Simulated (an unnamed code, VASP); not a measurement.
Given: the input of a run of VASP 6.6.1 on Al2O3.

Contents of INCAR:

```
SYSTEM = Al2O3
PREC = Accurate
ENCUT = 500
EDIFF = 1E-6
ISMEAR = -1
SIGMA = 0.05
LREAL = .FALSE.
LASPH = .TRUE.
NELM = 100
ALGO = Normal
ISIF = 2
LWAVE = .FALSE.
LCHARG = .FALSE.
GGA = PE
NBANDS = 35
```

File KPOINTS:

```
regular mesh
0
G
  7 7 7
  0 0 0
```

File POSCAR:

```
Al2O3
1.0
    2.3988000139      1.3849478338      4.4627087000
   -2.3988000139      1.3849478338      4.4627087000
    0.0000000000     -2.7698956675      4.4627087000
Al O
4 6
Direct
    0.6931981500      0.6931981500      0.6931981500
    0.3068018500      0.3068018500      0.3068018500
    0.5000000000      0.5000000000      0.5000000000
    0.0000000000      0.0000000000      0.0000000000
    0.1079725200      0.3960377100      0.7203614700
    0.2796385300      0.8920274800      0.6039622900
    0.6039622900      0.2796385300      0.8920274800
    0.3960377100      0.7203614700      0.1079725200
    0.7203614700      0.1079725200      0.3960377100
    0.8920274800      0.6039622900      0.2796385300
```

KPOINTS_OPT

```
path GLB1,BZGX,QFP1Z,LP
15
line-mode
reciprocal
 0.0000000000  0.0000000000  0.0000000000  G
 0.5000000000  0.0000000000  0.0000000000  L

 0.5000000000  0.0000000000  0.0000000000  L
 0.5000000000  0.2308730922 -0.2308730922  B1

 0.7691269078  0.5000000000  0.2308730922  B
 0.5000000000  0.5000000000  0.5000000000  Z

 0.5000000000  0.5000000000  0.5000000000  Z
 0.0000000000  0.0000000000  0.0000000000  G

 0.0000000000  0.0000000000  0.0000000000  G
 0.3654365461  0.0000000000 -0.3654365461  X

 0.6345634539  0.3654365461  0.0000000000  Q
 0.5000000000  0.5000000000  0.0000000000  F

 0.5000000000  0.5000000000  0.0000000000  F
 0.6345634539  0.6345634539  0.2308730922  P1

 0.6345634539  0.6345634539  0.2308730922  P1
 0.5000000000  0.5000000000  0.5000000000  Z

 0.5000000000  0.0000000000  0.0000000000  L
 0.7691269078  0.3654365461  0.3654365461  P
```

Potentials or basis: VASP PAW PBE potentials, release 64 (Al, O).

Command:

```bash
$ cat potpaw_PBE.64/Al/POTCAR potpaw_PBE.64/O/POTCAR > POTCAR
$ mpirun -np 1 vasp_std > vasp.out
```

Q: Translate it to the unnamed code. Potentials there: unnamed-code PAW.

A: As run (the cutoff follows the program's own potentials):

The input input.yaml:

```yaml
crystal:
  lattice:
    - [2.3988000139, 1.3849478338, 4.4627087]
    - [-2.3988000139, 1.3849478338, 4.4627087]
    - [0.0, -2.7698956675, 4.4627087]
  atoms:
    - { symbol: Al, position: [0.69319815, 0.69319815, 0.69319815] }
    - { symbol: Al, position: [0.30680185, 0.30680185, 0.30680185] }
    - { symbol: Al, position: [0.5, 0.5, 0.5] }
    - { symbol: Al, position: [0.0, 0.0, 0.0] }
    - { symbol: O, position: [0.10797252, 0.39603771, 0.72036147] }
    - { symbol: O, position: [0.27963853, 0.89202748, 0.60396229] }
    - { symbol: O, position: [0.60396229, 0.27963853, 0.89202748] }
    - { symbol: O, position: [0.39603771, 0.72036147, 0.10797252] }
    - { symbol: O, position: [0.72036147, 0.10797252, 0.39603771] }
    - { symbol: O, position: [0.89202748, 0.60396229, 0.27963853] }
hamiltonian:
  xc: pbe
  pseudopotentials: { kind: paw }
kpoints:
  mp_grid: { grid: [7, 7, 7] }
  band_path:
    path:
      - [[0.0, 0.0, 0.0], [0.5, 0.0, 0.0], [0.5, 0.2308730922, -0.2308730922]]
      - [[0.7691269078, 0.5, 0.2308730922], [0.5, 0.5, 0.5], [0.0, 0.0, 0.0], [0.3654365461, 0.0, -0.3654365461]]
      - [[0.6345634539, 0.3654365461, 0.0], [0.5, 0.5, 0.0], [0.6345634539, 0.6345634539, 0.2308730922], [0.5, 0.5, 0.5]]
      - [[0.5, 0.0, 0.0], [0.7691269078, 0.3654365461, 0.3654365461]]
    npoints: 10
scf:
  occupations: { method: fermi_dirac, width: 0.05 }
  n_extra_bands: 25
output:
  forces: true
  stress: true
  eigenvalues: true
  fatbands: false
```

Potentials or basis: unnamed-code PAW.

The run is started by

```bash
$ dft run input.yaml --threads 4 --pin off --max-ram 11264MiB --backend cpu --events-out ev --progress --plain --runs-dir out
```

Both were run:

|  | VASP | unnamed code | unnamed code less VASP |
| --- | --- | --- | --- |
| gap on the k mesh at the Fermi level (eV) | 6.07 | 6.07 | +0.001 |
| least direct gap on the mesh (eV) | 6.09 | 6.09 | +0.001 |
| gap along the band path (eV) | 6.06 | 6.06 | +0.002 |
| pressure (GPa) | 7.9 | 8.0 | +0.11 |
| largest component of the traceless stress (GPa) | 0.24 | 0.16 | -0.078 |
| rms of the force components (eV/Å) | 0.111 | 0.112 | +0.0006 |

Atom by atom the forces differ by 0.006 eV/Å (rms over components).

Caveats: the pressure holds a Pulay correction of +0.8 GPa for the finite cutoff (unnamed code).

How long it took:

|  | VASP | unnamed code |
| --- | --- | --- |
| wall time | not given | 6.8 s |
| run on | 1 core | 4 threads |
| processor | Intel Xeon 6975P-C (Granite Rapids) | Arm Neoverse V1 |
| launch command | `mpirun -np 1 vasp_std > vasp.out` | `dft run input.yaml --threads 4 --pin off --max-ram 11264MiB --backend cpu --events-out ev --progress --plain --runs-dir out` |

Each run was timed once on a host shared with other jobs, which can slow it. A run may also have computed things that aren't shown. The unnamed code was a development build. These times show the scale of the cost.
